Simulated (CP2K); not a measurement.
# MoPt in CP2K: the effect of functional

The system is MoPt.

```xyz
2
Lattice="2.8215 0.0000 0.0000 -1.4107 2.4435 0.0000 0.0000 0.0000 4.5271" Properties=species:S:1:pos:R:3 pbc="T T T"
Pt    0.0000    1.6290    2.2635
Mo    1.4107    0.8145    0.0000
```

The cell comes from a database or a generator and needn't be the stable form of this composition.

Alike in all runs:

```yaml
Program: CP2K 2026.2
Task: single point
Potentials_or_basis: POTENTIAL_UZH Pt GTH-PBE-q18, Mo GTH-PBE-q14; TZVP-MOLOPT-PBE-GTH basis
Density_cutoff: 9184 eV
k_mesh: 11 × 11 × 6
Occupations: fermi-dirac, width 0.05 eV
Spin: no spin polarisation
```

```tsv
functional	pressure (GPa)
PBE	?
LDA	-13.5
PBEsol	-9.5
vdW-DF2	19.5
RPBE	2.4
rev-vdW-DF2	-3.7
r2SCAN	-5.8
```

Task: What does the run with functional PBE give?

Result: Pressure -1.0 GPa.

Caveats: the basis of atomic orbitals isn't converged, which shifts pressures, moduli and gaps; the potentials were made for another functional, which shifts forces and pressure (some runs).

Time and hardware: 7 timed runs behind this (inputs of 2 atoms) took 84 s to 4.1 min of wall time each (median 1.7 min), on one thread of Intel Xeon 6975P-C (Granite Rapids). Of these: vdW-DF2 single point, 84 s; r2SCAN single point, 4.1 min. This isn't a like-for-like benchmark. The hosts were shared with other jobs, which can slow a run.
